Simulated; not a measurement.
Turn this script for the program, Python API into the input file that the command-line program reads.

`deck_lu2seo2.py`:
```python
"""Lu2SeO2 from an input typed as a mapping."""

import logging
import sys

import dft as az
import numpy as np

logging.basicConfig(stream=sys.stdout, format="[%(levelname)s] %(message)s")
log = logging.getLogger("lu2seo2")
log.setLevel(logging.INFO)

config = {
    "crystal": {
        "lattice": [[3.71608, 0.0, 0.0], [-1.85804, 3.218219, 0.0], [0.0, 0.0, 6.646836]],
        "atoms": [
            {"symbol": "Lu", "position": [0.333333, 0.666667, 0.293204]},
            {"symbol": "Lu", "position": [0.666667, 0.333333, 0.706796]},
            {"symbol": "Se", "position": [0.0, 0.0, 0.0]},
            {"symbol": "O", "position": [0.333333, 0.666667, 0.625103]},
            {"symbol": "O", "position": [0.666667, 0.333333, 0.374897]},
        ],
    },
    "kpoints": {"mp_grid": {"kspacing": 0.4}},
    "hamiltonian": {"xc": "pbe"},
    "scf": {"occupations": {"method": "fixed"}},
    "basis": {"ecutwfc": 420},
    "output": {"stress": True, "eigenvalues": True},
}

done = az.Session.from_dict(config).plan(threads=1).execute()
summary = done.report

log.info(f"free energy      {summary['free_energy_ev']:.5f} eV")
log.info(f"per atom         {summary['free_energy_ev'] / len(done.lattice.sites):.5f} eV")
log.info(f"SCF iterations   {summary['n_iterations']}  (converged: {summary['converged']})")

gap = None if "band_edges_ev" not in summary else summary["band_edges_ev"][1] - summary["band_edges_ev"][0]
print("gap on the k mesh:", "withheld (metal, or smearing too wide to tell)" if gap is None else f"{gap:.3f} eV")
print("lowest empty less highest filled band, by band count:", round(summary["gap_by_band_count_ev"], 3), "eV")

# the stress is positive in compression
stress = np.array(summary["stress_gpa"])
log.info(f"pressure {np.trace(stress) / 3:.3f} GPa")
print(np.round(stress, 3) + 0.0)

print("doubts on the final state:", summary["published_state_doubts"] or "none")
print("warnings:", sorted({n["data"]["kind"] for n in done.notices if n["data"].get("severity") in ("warning", "doubt")}) or "none")
```

Output of `python deck_lu2seo2.py`:
```text
DeckWarning: the atoms were moved onto the symmetric positions of the space group found under crystal.symmetry.tolerance 1.0e-5 (fractional; no operation is sought that the atoms, as they stand in a [...]
[INFO] free energy      -36078.85323 eV
[INFO] per atom         -7215.77065 eV
[INFO] SCF iterations   8  (converged: True)
gap on the k mesh: 2.006 eV
lowest empty less highest filled band, by band count: 2.006 eV
[INFO] pressure 5.832 GPa
[[5.798 0.    0.   ]
 [0.    5.798 0.   ]
 [0.    0.    5.899]]
doubts on the final state: none
warnings: none
```
(Warnings from the package without file and line, shortened, repeats left out.)

`input.yaml`:
```yaml
crystal:
  lattice:
    - [3.71608, 0.0, 0.0]
    - [-1.85804, 3.218219, 0.0]
    - [0.0, 0.0, 6.646836]
  atoms:
    - { symbol: Lu, position: [0.333333, 0.666667, 0.293204] }
    - { symbol: Lu, position: [0.666667, 0.333333, 0.706796] }
    - { symbol: Se, position: [0.0, 0.0, 0.0] }
    - { symbol: O, position: [0.333333, 0.666667, 0.625103] }
    - { symbol: O, position: [0.666667, 0.333333, 0.374897] }
kpoints:
  mp_grid: { kspacing: 0.4 }
hamiltonian:
  xc: pbe
scf:
  occupations: { method: fixed }
basis:
  ecutwfc: 420
output:
  stress: true
  eigenvalues: true
```

On the command line:
```console
$ dft run input.yaml --threads 1 --pin off --max-ram 3072MiB --backend cpu --events-out ev --progress --plain --runs-dir out
Warning: the atoms were moved onto the symmetric positions of the space group found under crystal.symmetry.tolerance 1.0e-5 (fractional; no operation is sought that the atoms, as they stand in a round, miss by more than twice it, and no atom is moved by as much as it), and the run uses the moved positions. Before a round's move an operation carried an atom to 3.72e-6 Å from where it should land, [...]
Engine: dft, aarch64-unknown-linux-gnu
Pseudopotentials: kind: paw
Pseudopotential: Lu, paw, valence charge 25, recommended cutoff 420 eV (normal), Lu.paw
Pseudopotential: Se, paw, valence charge 16, recommended cutoff 420 eV (normal), Se.paw
Pseudopotential: O, paw, valence charge 6, recommended cutoff 420 eV (normal), O.paw
Functional definition: PBE
  parameter kappa = 0.804
  parameter beta = 0.06672455060314922
  exchange = pbe_x(kappa = kappa, mu = beta*pi^2/3)
  correlation = pbe_c(beta = beta)
Crystal: 5 atoms, lattice volume = 79.491 Å³
Basis set: ecut = 420 eV, 1547 PW (Γ)
Bands: 47, of which v1, the nominal top of the filled ones, is band 39 counted from 1 (38 counted from 0)
Symmetry: 12 space group operations
Space group: P-3m1 (ITA 164), of the structure as read, at distance tolerance 4.3e-5 Å
k-points: 12 of 75
Non-local potential: Lu, projectors of the file, l = 0: 3, l = 1: 2, l = 2: 2, l = 3: 3
Non-local potential: Se, projectors of the file, l = 0: 2, l = 1: 2, l = 2: 3, l = 3: 1
Non-local potential: O, projectors of the file, l = 0: 2, l = 1: 2, l = 2: 1
PAW form: soft (Blöchl's): semilocal exchange-correlation on the pseudo side does not see the compensation charge
PAW one-centre angular grid: Lu, 590 points (default); XC on 64 Gauss nodes
PAW one-centre angular grid: Se, 590 points (default); XC on 64 Gauss nodes
PAW one-centre angular grid: O, 110 points (default); XC on 64 Gauss nodes
Initial density: superposition of atomic densities (neutral atoms: chi_scale 0, normalization atom), corrected by the library's trained network
Initial wavefunctions: pseudopotential atomic-orbital guess
Functional: x = pbe(κ = 0.804, μ = 0.2195149727645171), c = pbe(β = 0.06672455060314922)
SCF iter   1: F=—  HF=-36078.860626 eV  |F-HF|=—  |Δ(HF+E_count)|=         —  Δρ=3.08e-3  dr2=7.20e-3  ethr=1.77e-3  ⟨swp⟩=5.0  Hψ=2056  notcnv=0  defer=48
preconditioner: auto → Resta (q_TF=auto, 2.720 Å⁻¹)  ε∞=6.6  [insulator: Δε(μ)=2.078 eV  Ē_g=14.134 eV  n_scr=34 (ndim 8)  ℏωp=33.3 eV  f_vac=0.042  ε∞_Penn≈6.6]
SCF iter   2: F=—  HF=-36078.853710 eV  |F-HF|=—  |Δ(HF+E_count)|=   6.92e-3  Δρ=1.72e-3  dr2=2.00e-3  ethr=9.23e-6  ⟨swp⟩=3.0  Hψ=1647  notcnv=0  defer=69
SCF iter   3: F=—  HF=-36078.853501 eV  |F-HF|=—  |Δ(HF+E_count)|=   2.08e-4  Δρ=7.54e-4  dr2=7.55e-4  ethr=2.56e-6  ⟨swp⟩=3.8  Hψ=1204  notcnv=0  defer=58
automatic band count: iteration 3 solves 46 bands in place of 47: the levels show a gap, and the empty bands left out lie too high to hold charge; the band table lists the bands solved (type scf.n_extra_bands for more)
SCF iter   4: F=—  HF=-36078.853294 eV  |F-HF|=—  |Δ(HF+E_count)|=   2.08e-4  Δρ=3.47e-4  dr2=1.73e-4  ethr=9.68e-7  ⟨swp⟩=3.7  Hψ=1383  notcnv=0  defer=58
SCF iter   5: F=—  HF=-36078.853238 eV  |F-HF|=—  |Δ(HF+E_count)|=   5.58e-5  Δρ=2.67e-4  dr2=4.34e-5  ethr=2.22e-7  ⟨swp⟩=2.6  Hψ=1140  notcnv=0  defer=58
SCF iter   6: F=—  HF=-36078.853234 eV  |F-HF|=—  |Δ(HF+E_count)|=   4.38e-6  Δρ=7.64e-5  dr2=5.93e-6  ethr=5.56e-8  ⟨swp⟩=2.0  Hψ=954  notcnv=0  defer=57
SCF iter   7: F=—  HF=-36078.853234 eV  |F-HF|=—  |Δ(HF+E_count)|=   3.18e-7  Δρ=2.11e-5  dr2=4.94e-7  ethr=7.60e-9  ⟨swp⟩=2.0  Hψ=995  notcnv=0  defer=57
SCF iter   8: F=-36078.853235 eV  HF=-36078.853235 eV  |F-HF|=1.77e-8  |Δ(HF+E_count)|=   3.59e-7  Δρ=1.06e-5  dr2=7.81e-8  ethr=1.28e-10  ⟨swp⟩=13.5  Hψ=3766  notcnv=0
SCF 1 converged in 8 iterations: F = -36078.853235 eV  dr2 = 7.81e-8
  greatest PAW one-centre occupation: 1.000 electrons in one spin orbital (limit 2), on the Se atom at site 2 (counted from 0), in its partial waves of l = 2
SCF converged after 8 iterations
Free energy (F): -36078.853235 eV
Harris-Foulkes:  -36078.853235 eV  (|F-HF|=1.77e-8)
Internal energy: -36078.853235 eV  (E = F + TS)
E sigma→0 (E₀):  -36078.853235 eV
Fermi energy:    13.975755 eV
--- Per-component energies (eV) ---
  E_band       = -171.148158
  E_kinetic    = 1316.063540
  E_local      = -15711.197311  (includes V_loc(G=0)·N_el)
  E_nonlocal   = 651.580724
  E_hartree    = 6764.114641
  E_xc         = -694.408849
  E_vxc        = -811.493180  (∫ρ·V_xc dr)
  E_paw        = -16974.642778  (= ΣΔE_a)
  E_vpaw       = 855.667985  (= ΣTr[D̂ρ^β])
  E_aug_tail   = 0.004255  (compensation charges beyond the density's cutoff)
  E_ewald      = -11430.367456
  E_smearing   = -0.000000  (= −TS)
  E_closure    = 0.000000  (closes the sum)
  Σ components = -36078.853235   (vs F -36078.853235, Δ=0.00e0)
--- Stress (GPa, compression-positive) ---
        5.798270      -0.000000      -0.000000
        0.000000       5.798270       0.000000
       -0.000000       0.000000       5.898882
  P = ⅓ Tr σ = 5.8318 GPa (58.318 kbar)
--- Band table (eV; the first three rows and the last of 12) ---
  k-point 0: bands = ["-41.1917", "-41.1739", "-32.3873", "-32.3821", "-32.3821", "-32.3478", "-32.3478", "-12.3025", "-11.9125", "-11.9125", "-11.8527", "-11.8527", "-11.8291", "-4.4032", "-4.0246", "1.5319", "9.0271", "9.0918", "9.0918", "9.1850", "9.4664", "9.4664", "10.0264", "10.1223", "10.1223", "10.1225", "10.1460", "10.1460", "10.1586", "10.1613", "10.2552", "10.2552", "10.2570", "10.4585", "10.4585", "10.5341", "12.8851", "13.9052", "13.9052", "15.9813", "17.8889", "17.8889", "18.3283", "19.5167", "19.5336", "19.5336"]
  k-point 1: bands = ["-41.1914", "-41.1742", "-32.3873", "-32.3821", "-32.3821", "-32.3478", "-32.3478", "-12.2802", "-11.9122", "-11.9122", "-11.8563", "-11.8530", "-11.8530", "-4.3683", "-4.0295", "1.4445", "8.9475", "9.0553", "9.0553", "9.4907", "9.4907", "9.6032", "9.9646", "10.1219", "10.1358", "10.1358", "10.1526", "10.1526", "10.1586", "10.1612", "10.1822", "10.2057", "10.2057", "10.4908", "10.4908", "10.9005", "12.0307", "13.9758", "13.9758", "16.7416", "18.2151", "18.2151", "18.2243", "18.9453", "18.9453", "19.5019"]
  k-point 2: bands = ["-41.1870", "-41.1721", "-32.3871", "-32.3822", "-32.3821", "-32.3478", "-32.3475", "-12.3021", "-12.0795", "-11.9443", "-11.9419", "-11.8695", "-11.8253", "-4.1713", "-3.8624", "1.6884", "8.3832", "9.1376", "9.1709", "9.4551", "9.6401", "9.6965", "10.0432", "10.0948", "10.1148", "10.1323", "10.1352", "10.1392", "10.1400", "10.1601", "10.1627", "10.3092", "10.3143", "10.4723", "10.7212", "10.9489", "12.1478", "12.6453", "13.3736", "17.0066", "17.8895", "18.6510", "19.1048", "19.1652", "19.3204", "20.0565"]
  k-point 11: bands = ["-41.1745", "-41.1709", "-32.3868", "-32.3823", "-32.3822", "-32.3476", "-32.3471", "-12.3710", "-12.3515", "-12.0669", "-11.9798", "-11.9134", "-11.8776", "-3.6822", "-3.6044", "2.1798", "8.3223", "9.0378", "9.1990", "9.5644", "9.6603", "9.9125", "10.0535", "10.0908", "10.1061", "10.1178", "10.1296", "10.1349", "10.1448", "10.1560", "10.1583", "10.2231", "10.3008", "10.6394", "10.8104", "11.4128", "11.6267", "11.7924", "12.1725", "16.6934", "17.8720", "18.6024", "18.7515", "19.6657", "20.2355", "20.8418"]
```

Reading the output:
- Absolute energies stand on the zero of these potentials, so only differences at equal settings mean something.
- Along an axis with an odd division the mesh misses the point at one half; a gap read on a finite mesh is an upper bound on this functional's gap.
- Semilocal gaps usually lie well under measured ones.
- Pressure is positive in compression.
- At these settings the cell as given stands under about 6 GPa, so it isn't at this functional's equilibrium volume.
- The structure comes from a database of computed cells and needn't be a stable or known phase.
- Gaps and levels are Kohn-Sham values on a finite set of k-points, without spin-orbit coupling.
- Hardware and time: 3.7 s on 1 thread of Arm Neoverse V1, on a shared host, peak memory 0.42 GiB.

(Lines on the test bed's own set-up are left out of the output.)
